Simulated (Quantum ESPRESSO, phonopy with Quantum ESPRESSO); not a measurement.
# Grüneisen parameters and expansion of ZnSe (F-43m)

Which modes of ZnSe drive its thermal expansion?

Method: DFT LDA, scalar-relativistic, plane waves, GBRV ultrasoft pseudopotentials, in Quantum ESPRESSO 7.5.

**Measured values to reproduce.**

For ZnSe, zincblende (pure ZnSe, earlier work), “Phonon-based partition of (ZnSe-like) semiconductor mixed crystals on approach to their pressure-induced structural transition” (2020, arxiv:2008.07187) quotes earlier work: Raman mode (TO) about 207 cm⁻¹ [Literature Raman frequency quoted as a normalising parameter in the cross-section model].

Report form: the programs' logs are mostly left out.

### Step 1. Set-up

The structure is cubic, space group F-43m (No. 216). The conventional cell has a = 5.668 Å, b = 5.668 Å, c = 5.668 Å, α = 90.00°, β = 90.00°, γ = 90.00°. Zn has 4 Se at 2.45 Å nearest. Nearest to Se lie 4 Zn at 2.45 Å. Farther neighbours and most contacts between anions are not listed.

### Step 2. A first coarse run

A cheap single point shows whether the cell is a metal or an insulator and how far it is from rest; that sets the k-mesh and the occupations of what follows.

probe.in

```
&CONTROL
  calculation = 'scf'
  prefix      = 'x'
  outdir      = './tmp'
  pseudo_dir  = './pseudo'
  tprnfor     = .true.
  tstress     = .true.
  verbosity   = 'high'
/
&SYSTEM
  ibrav       = 0
  nat         = 2
  ntyp        = 2
  ecutwfc     = 45.0
  ecutrho     = 270.0
  occupations = 'smearing'
  smearing    = 'gaussian'
  degauss     = 0.01
/
&ELECTRONS
  conv_thr         = 1.0d-07
  mixing_beta      = 0.7
  electron_maxstep = 100
/
ATOMIC_SPECIES
 Zn     65.3800  Zn.upf
 Se     78.9710  Se.upf
CELL_PARAMETERS angstrom
     0.000000000    2.833800000    2.833800000
     2.833800000    0.000000000    2.833800000
     2.833800000    2.833800000    0.000000000
ATOMIC_POSITIONS crystal
 Zn     0.000000000   0.000000000   0.000000000
 Se     0.250000000   0.250000000   0.250000000
K_POINTS automatic
 6 6 6 0 0 0
```

Command:

```console
$ OMP_NUM_THREADS=1 mpirun -n 8 pw.x -nk 8 -in probe.in > probe.out
```

Wall time 2.5 s (8 MPI ranks of Arm Neoverse V1, shared host); 20 s of CPU time.

This step gave:

```yaml
volume_per_atom: 22.76 Å³
pressure: -3.339 GPa
gap_on_the_k_mesh: 1.021 eV
```

The start is under -3.3 GPa at this level and looks like an insulator or semiconductor on this mesh.

### Step 3. Finding the static equilibrium

Phonons are second derivatives about a minimum, so cell and atoms are relaxed first, inside the symmetry of the start.

relax.in

```
&CONTROL
  calculation   = 'vc-relax'
  prefix        = 'x'
  outdir        = './tmp'
  pseudo_dir    = './pseudo'
  tprnfor       = .true.
  tstress       = .true.
  forc_conv_thr = 2.0d-05
  etot_conv_thr = 1.0d-07
  nstep         = 40
/
&SYSTEM
  ibrav       = 0
  nat         = 2
  ntyp        = 2
  ecutwfc     = 45.0
  ecutrho     = 270.0
  occupations = 'fixed'
  nbnd        = 15
/
&ELECTRONS
  conv_thr         = 1.0d-11
  mixing_beta      = 0.7
  electron_maxstep = 100
/
&IONS
/
&CELL
  press_conv_thr = 0.1
/
ATOMIC_SPECIES
 Zn     65.3800  Zn.upf
 Se     78.9710  Se.upf
CELL_PARAMETERS angstrom
     0.000000000    2.833800000    2.833800000
     2.833800000    0.000000000    2.833800000
     2.833800000    2.833800000    0.000000000
ATOMIC_POSITIONS crystal
 Zn     0.000000000   0.000000000   0.000000000
 Se     0.250000000   0.250000000   0.250000000
K_POINTS automatic
 8 8 8 0 0 0
```

Command:

```console
$ OMP_NUM_THREADS=1 mpirun -n 8 pw.x -nk 8 -in relax.in > relax.out
```

The job ended after 17 s (8 MPI ranks).

Step by step:

```
step  energy less that of the first step (eV)  largest force (eV/Å)  volume (Å³)
   1                                   0.0000                0.0000        45.51
   2                                  -0.0153                0.0000        44.70
   3                                  -0.0275                0.0000        43.49
   4                                  -0.0285                0.0000        43.01
   5                                  -0.0285                0.0000        43.04
   6                                  -0.0285                0.0000        43.04
   7                                  -0.0236                0.0000        43.04
```

```
conventional cell, symmetrised  before  after  change
                         a (Å)   5.668  5.563  -1.8 %
                         b (Å)   5.668  5.563  -1.8 %
                         c (Å)   5.668  5.563  -1.8 %
              volume (Å³/atom)   22.76  21.52  -5.4 %
```

The relaxed structure:

```
Zn Se
1.0
     0.00000    2.78158    2.78158
     2.78158    0.00000    2.78158
     2.78158    2.78158    0.00000
Zn Se
1 1
Direct
  0.00000 0.00000 0.00000
  0.25000 0.25000 0.25000
```

This step gave:

| Item | Value |
| --- | --- |
| volume per atom | 21.52 Å³ |
| pressure | 0.05100 GPa |
| gap on the k-mesh | 1.251 eV |

After the last step pw.x solved the final cell once more on a basis chosen for it, which moves the energy without moving the atoms.

### Step 4. Self-consistent run

A tight ground state at this cell gives the energy of this member; its pressure is the stress at this cutoff, which can carry an offset from the finite basis.

scf.in

```
&CONTROL
  calculation = 'scf'
  prefix      = 'x'
  outdir      = './tmp'
  pseudo_dir  = './pseudo'
  tprnfor     = .true.
  tstress     = .true.
/
&SYSTEM
  ibrav       = 0
  nat         = 2
  ntyp        = 2
  ecutwfc     = 45.0
  ecutrho     = 270.0
  occupations = 'fixed'
  nbnd        = 15
/
&ELECTRONS
  conv_thr         = 1.0d-12
  mixing_beta      = 0.7
  electron_maxstep = 100
/
ATOMIC_SPECIES
 Zn     65.3800  Zn.upf
 Se     78.9710  Se.upf
CELL_PARAMETERS angstrom
     0.000000000    2.781582612    2.781582612
     2.781582612    0.000000000    2.781582612
     2.781582612    2.781582612    0.000000000
ATOMIC_POSITIONS crystal
 Zn     0.000000000   0.000000000   0.000000000
 Se     0.250000000   0.250000000   0.250000000
K_POINTS automatic
 8 8 8 0 0 0
```

Command:

```console
$ OMP_NUM_THREADS=1 mpirun -n 8 pw.x -nk 8 -in scf.in > scf.out
```

Elapsed: 3.5 s, on 8 MPI ranks; 28 s of CPU time.

On a basis chosen for the relaxed cell the pressure is 0.051 GPa, small enough for phonons.

### Step 5. Born charges and dielectric tensor

In a polar crystal the Born charges and ε∞ give the long-range dipole term that a finite supercell misses. They are those of this k-mesh and were not tested on a denser one; where the gap is small they converge slowly, and the LO modes with them.

ph.in

```
phonons
&INPUTPH
  prefix = 'x'
  outdir = './tmp'
  fildyn = 'x.dyn'
  tr2_ph = 1.0d-18
  epsil  = .true.
/
0.000000000 0.000000000 0.000000000
```

scf.in is that of step 4.

Command:

```console
$ OMP_NUM_THREADS=1 mpirun -n 8 ph.x -nk 8 -in ph.in > ph.out
```

Run time: 65 s. Hardware: 8 MPI ranks.

Numbers from this step:

```
Γ frequencies : -7.98, -7.98, -7.98, 219.6, 219.6, 219.6 cm⁻¹ (negative: imaginary)
Γ symmetry    : T_2 G_15 P_4 I+R, T_2 G_15 P_4 I+R, T_2 G_15 P_4 I+R, T_2 G_15 P_4 I+R, T_2 G_15 P_4 I+R, T_2 G_15 P_4 I+R
```

ε∞:

```
8.36 0.00 0.00
0.00 8.36 0.00
0.00 0.00 8.36
```

Born charge (rows field, columns displacement), before the sum rule (e), principal values of the symmetric part by kind of site:

```
atom  atoms with these values    low  middle   high   mean
 Zn1                        1   1.98    1.98   1.98   1.98
 Se2                        1  -2.03   -2.03  -2.03  -2.03
```

In full for Se2:

```
-2.03  0.00  0.00
 0.00 -2.03  0.00
 0.00  0.00 -2.03
```

The Born charges sum to zero within 0.055 e; the rest is removed before use. Acoustic frequencies in this log differ from zero by the error of the sum rule, which ph.x does not impose.

### Step 6. A displaced supercell

One atom (for the harmonic constants) or a pair of atoms (for the cubic ones) is moved by a few hundredths of an ångström; the forces on all atoms give a column of force constants. The threshold is tight because the forces are small.

System of this step: ZnSe. Symmetry: Cm, No. 8, monoclinic system. Conventional cell: a = 13.627 Å, b = 7.868 Å, c = 7.868 Å, α = 90.00°, β = 125.26°, γ = 90.00°. Nearest to Zn lie 4 Se at 2.41 to 2.43 Å. Nearest to Zn lie 4 Se at 2.39 to 2.41 Å. Zn has 4 Se at 2.41 Å nearest. Nearest to Zn lie 4 Se at 2.41 Å. Zn has 4 Se at 2.41 Å nearest. Farther neighbours and most contacts between anions are not listed.

disp-00002.in

```
&CONTROL
  calculation = 'scf'
  prefix      = 'x'
  outdir      = './tmp'
  pseudo_dir  = './pseudo'
  tprnfor     = .true.
  disk_io     = 'none'
/
&SYSTEM
  ibrav       = 0
  nat         = 16
  ntyp        = 2
  ecutwfc     = 45.0
  ecutrho     = 270.0
  occupations = 'fixed'
  nbnd        = 106
/
&ELECTRONS
  conv_thr         = 1.0d-11
  mixing_beta      = 0.7
  electron_maxstep = 100
/
ATOMIC_SPECIES
 Zn     65.3800  Zn.upf
 Se     78.9710  Se.upf
CELL_PARAMETERS angstrom
     0.000000000    5.563165224    5.563165224
     5.563165224    0.000000000    5.563165224
     5.563165224    5.563165224    0.000000000
ATOMIC_POSITIONS crystal
 Zn     0.000000000   0.000000000   0.000000000
 Zn     0.500000000   0.000000000   0.000000000
 Zn     0.000000000   0.500000000   0.000000000
 Zn     0.500000000   0.500000000   0.000000000
 Zn     0.000000000   0.000000000   0.500000000
 Zn     0.500000000   0.000000000   0.500000000
 Zn     0.000000000   0.500000000   0.500000000
 Zn     0.500000000   0.500000000   0.500000000
 Se     0.127542102   0.125000000   0.125000000
 Se     0.625000000   0.125000000   0.125000000
 Se     0.125000000   0.625000000   0.125000000
 Se     0.625000000   0.625000000   0.125000000
 Se     0.125000000   0.125000000   0.625000000
 Se     0.625000000   0.125000000   0.625000000
 Se     0.125000000   0.625000000   0.625000000
 Se     0.625000000   0.625000000   0.625000000
K_POINTS automatic
 3 3 3 0 0 0
```

Command:

```console
$ OMP_NUM_THREADS=1 mpirun -n 4 pw.x -nk 4 -in disp-00002.in > disp-00002.out
```

Run time: 3.3 min. Hardware: 4 MPI ranks.

This step gave:

```yaml
gap_on_the_k_mesh: 1.245 eV
```

Force by atom:

```
atom  x (eV/Å)  y (eV/Å)  z (eV/Å)   size
 Zn1     0.039     0.042     0.042  0.071
 Zn2    -0.044     0.045     0.045  0.077
 Zn3     0.000     0.002     0.002  0.003
 Zn4     0.000    -0.001    -0.001  0.001
 Zn5     0.000     0.002     0.002  0.003
 Zn6     0.000    -0.001    -0.001  0.001
 Zn7    -0.001     0.000     0.000  0.001
 Zn8     0.001     0.000     0.000  0.001
 Se9     0.005    -0.130    -0.130  0.184
Se10     0.000     0.020     0.020  0.029
Se11     0.011     0.001     0.009  0.014
Se12    -0.011     0.009     0.001  0.014
Se13     0.011     0.009     0.001  0.014
Se14    -0.011     0.001     0.009  0.014
Se15     0.000    -0.001    -0.001  0.002
Se16     0.000     0.000     0.000  0.000
```

At this level the gap is 1.25 eV on the k-mesh of the self-consistent run, which can miss the band edges.

### Step 7. Forces on a displaced cell

disp-00001.in, as its differences from disp-00002.in of step 6:

```diff
@@ -30,3 +30,3 @@
 ATOMIC_POSITIONS crystal
- Zn     0.000000000   0.000000000   0.000000000
+ Zn     0.002542102   0.000000000   0.000000000
  Zn     0.500000000   0.000000000   0.000000000
@@ -38,3 +38,3 @@
  Zn     0.500000000   0.500000000   0.500000000
- Se     0.127542102   0.125000000   0.125000000
+ Se     0.125000000   0.125000000   0.125000000
  Se     0.625000000   0.125000000   0.125000000
```

Command:

```console
$ OMP_NUM_THREADS=1 mpirun -n 4 pw.x -nk 4 -in disp-00001.in > disp-00001.out
```

Elapsed: 3.3 min, on 4 MPI ranks; 13 min of CPU time.

### Step 8. Phonons, V/V0 1

This step: DFT LDA, scalar-relativistic, plane waves, GBRV ultrasoft pseudopotentials (phonopy with Quantum ESPRESSO 4.10.0 / 7.5).

It took 3.3 min on 8 threads.

Numbers from this step:

```yaml
point_group: -43m
highest_frequency: 252.3 cm⁻¹
debye_temperature_from_the_second_moment: 326 K
lowest_frequency_on_the_path: 0 cm⁻¹
zero_point_energy: 0.05957 eV/cell
gamma_frequencies: 0, 0, 0, 219.8, 219.8, 219.8 cm⁻¹ (negative: imaginary)
```

Phonopy, LO-TO term from ph.x's tensors. Phonon branches along the path, in cm⁻¹:

```
    point  branch 1  branch 2  branch 3  branch 4  branch 5  branch 6
        Γ         0         0         0       220       220       252
  halfway        50        50       121       222       222       242
        X        68        68       201       207       225       225
  halfway        68        82       196       202       225       230
        U        65       104       180       199       224       236
jump to K        65       104       180       199       224       236
  halfway        43        76       119       221       226       235
        Γ         0         0         0       220       220       252
  halfway        38        38       115       221       221       242
        L        53        53       175       222       222       223
  halfway        63        95       168       208       224       234
        W        83       102       181       189       230       234
  halfway        76        85       194       195       228       231
        X        68        68       201       207       225       225
```

Harmonic. Thermo, by row:

```
T (K)  F_vib (meV/atom)  S (J/mol-atom/K)  C_V (J/mol-atom/K)
    0             29.78                 0                   0
   50             28.92             4.913               7.981
  100             24.24             13.15               16.05
  150             15.45             20.53               20.08
  200              3.19              26.6               21.97
  250            -11.94             31.62               22.97
  300            -29.45             35.86               23.54
  350               -49             39.52                23.9
  400            -70.33             42.73               24.13
  450            -93.23             45.58                24.3
  500            -117.5             48.15               24.42
  550            -143.1             50.48               24.51
  600            -169.8             52.61               24.58
  650            -197.6             54.58               24.63
  700            -226.3             56.41               24.67
  750              -256             58.11               24.71
  800            -286.6             59.71               24.73
  850            -317.9             61.21               24.76
  900              -350             62.62               24.78
  950            -382.8             63.96               24.79
 1000            -416.3             65.23               24.81
```

The modes has structure finer than the step of the table below, so its rows give means over 10 cm⁻¹, whole bins alone (the curve runs from -10 to 269 cm⁻¹). Peaks (cm⁻¹: height): Se 65.6: 0.0232, 223.7: 0.105; Zn 65.6: 0.0279, 167.5: 0.0195, 223.7: 0.0934.

Phonopy on the run's constants, 17x17x17 mesh, Gaussian sigma 2.0 cm⁻¹. Modes against wavenumber; means over each step; values in 1/cm⁻¹/cell:

```
wavenumber (cm⁻¹)       Se       Zn
                0   3.3e-5   3.0e-5
               10   3.5e-4   3.0e-4
               20  0.00127  0.00109
               30  0.00315  0.00279
               40  0.00640  0.00602
               50   0.0147   0.0150
               60   0.0215   0.0243
               70   0.0175   0.0217
               80   0.0104   0.0125
               90  0.00915   0.0105
              100   0.0103   0.0116
              110  0.00497  0.00541
              120  0.00226  0.00212
              130  0.00302  0.00294
              140  0.00403  0.00411
              150  0.00544  0.00600
              160  0.00839   0.0105
              170   0.0108   0.0154
              180  0.00390  0.00567
              190  0.00358  0.00238
              200   0.0106  0.00658
              210   0.0137   0.0107
              220   0.0603   0.0553
              230   0.0576   0.0503
              240   0.0140   0.0137
              250  0.00272  0.00316
              260   2.3e-5   2.8e-5
```

No LO-TO term. Modes at Γ, with each element's share of the kinetic energy:

```
mode  frequency (cm⁻¹)  symmetry  Zn %  Se %
   1               0.0        T2    45    55
   2               0.0        T2    45    55
   3               0.0        T2    45    55
   4             219.8        T2    55    45
   5             219.8        T2    55    45
   6             219.8        T2    55    45
```

Displacements in mode 4 (219.8 cm⁻¹), the largest set to 1:
```
Zn1  0.00  0.21  1.00
Se2  0.00 -0.17 -0.83
```

No mode is imaginary beyond numerical noise along the path.

The time given is that of the 2 pw.x runs on displaced cells behind this step.

### Step 9. Ground state at this cell, V/V0 1.015

This step: DFT LDA, scalar-relativistic, plane waves, GBRV ultrasoft pseudopotentials (Quantum ESPRESSO 7.5).

System of this step: ZnSe. Symmetry: F-43m, No. 216, cubic system. The conventional cell has a = 5.591 Å, b = 5.591 Å, c = 5.591 Å, α = 90.00°, β = 90.00°, γ = 90.00°. Zn has 4 Se at 2.42 Å nearest. Nearest to Se lie 4 Zn at 2.42 Å. Farther neighbours and most contacts between anions are not listed.

scf.in: that of step 5 with these lines changed.

```diff
@@ -26,5 +26,5 @@
 CELL_PARAMETERS angstrom
-     0.000000000    2.781582612    2.781582612
-     2.781582612    0.000000000    2.781582612
-     2.781582612    2.781582612    0.000000000
+     0.000000000    2.795421559    2.795421559
+     2.795421559    0.000000000    2.795421559
+     2.795421559    2.795421559    0.000000000
 ATOMIC_POSITIONS crystal
```

Command:

```console
$ OMP_NUM_THREADS=1 mpirun -n 8 pw.x -nk 8 -in scf.in > scf.out
```

Run time: 3.7 s. Hardware: 8 MPI ranks.

At this level the gap is 1.19 eV on the k-mesh of the self-consistent run, which can miss the band edges.

### Step 10. Zone-centre response

ph.in is that of step 5.

scf.in is that of step 9.

Command:

```console
$ OMP_NUM_THREADS=1 mpirun -n 8 ph.x -nk 8 -in ph.in > ph.out
```

Wall time 67 s (8 MPI ranks); 8.8 min of CPU time.

The Born charges sum to zero within 0.056 e; the rest is removed before use. Acoustic frequencies in this log differ from zero by the error of the sum rule, which ph.x does not impose.

### Step 11. A displaced supercell

System of this step: ZnSe. Symmetry: Cm, No. 8, monoclinic system. Conventional cell: a = 13.695 Å, b = 7.907 Å, c = 7.907 Å, α = 90.00°, β = 125.26°, γ = 90.00°. Nearest to Zn lie 4 Se at 2.40 to 2.44 Å. Nearest to Zn lie 4 Se at 2.42 Å. Nearest to Zn lie 4 Se at 2.42 Å. Farther neighbours and most contacts between anions are not listed.

disp-00001.in: that of step 7 with these lines changed.

```diff
@@ -26,7 +26,7 @@
 CELL_PARAMETERS angstrom
-     0.000000000    5.563165224    5.563165224
-     5.563165224    0.000000000    5.563165224
-     5.563165224    5.563165224    0.000000000
+     0.000000000    5.590843119    5.590843119
+     5.590843119    0.000000000    5.590843119
+     5.590843119    5.590843119    0.000000000
 ATOMIC_POSITIONS crystal
- Zn     0.002542102   0.000000000   0.000000000
+ Zn     0.002529518   0.000000000   0.000000000
  Zn     0.500000000   0.000000000   0.000000000
```

Command:

```console
$ OMP_NUM_THREADS=1 mpirun -n 4 pw.x -nk 4 -in disp-00001.in > disp-00001.out
```

It took 3.3 min on 4 MPI ranks.

### Step 12. Phonons, V/V0 1.015

This step: DFT LDA, scalar-relativistic, plane waves, GBRV ultrasoft pseudopotentials (phonopy with Quantum ESPRESSO 4.10.0 / 7.5).

Run time: 3.4 min. Hardware: 8 threads.

No mode is imaginary beyond numerical noise along the path. The highest zone-centre mode (no LO–TO term) moved by -2.5 % for a volume change of +1.5 %.

The time given is that of the 2 pw.x runs on displaced cells behind this step.

### Step 13. Ground state at this cell, V/V0 0.985

This step: DFT LDA, scalar-relativistic, plane waves, GBRV ultrasoft pseudopotentials (Quantum ESPRESSO 7.5).

System of this step: ZnSe. The structure is cubic, space group F-43m (No. 216). Conventional cell: a = 5.535 Å, b = 5.535 Å, c = 5.535 Å, α = 90.00°, β = 90.00°, γ = 90.00°. Nearest to Zn lie 4 Se at 2.40 Å. Se has 4 Zn at 2.40 Å nearest. Farther neighbours and most contacts between anions are not listed.

scf.in: that of step 10 with these lines changed.

```diff
@@ -26,5 +26,5 @@
 CELL_PARAMETERS angstrom
-     0.000000000    2.795421559    2.795421559
-     2.795421559    0.000000000    2.795421559
-     2.795421559    2.795421559    0.000000000
+     0.000000000    2.767604574    2.767604574
+     2.767604574    0.000000000    2.767604574
+     2.767604574    2.767604574    0.000000000
 ATOMIC_POSITIONS crystal
```

Command:

```console
$ OMP_NUM_THREADS=1 mpirun -n 8 pw.x -nk 8 -in scf.in > scf.out
```

Wall time 3.5 s (8 MPI ranks); 27 s of CPU time.

The run ends at a pressure of 1.19 GPa.

### Step 14. Zone-centre response

ph.in is that of step 10.

scf.in is that of step 13.

Command:

```console
$ OMP_NUM_THREADS=1 mpirun -n 8 ph.x -nk 8 -in ph.in > ph.out
```

The job ended after 66 s (8 MPI ranks; 8.7 min of CPU time).

The Born charges sum to zero within 0.054 e; the rest is removed before use. Acoustic frequencies in this log differ from zero by the error of the sum rule, which ph.x does not impose.

[end of part 1 of 3]

[Logs are printed without paths, hosts, clocks, repeated set-up lines and the standing remarks that a program may print on its own settings, such as how far it seeks lower states.]

[Hosts, paths, dates, database ids (printed as entryN), source tags and the programs' standing remarks are cut or masked in the printed files.]

[A step with changed settings may run another functional than the one named; its input shows which.]

[Of the runs on displaced cells, only some may be shown.]
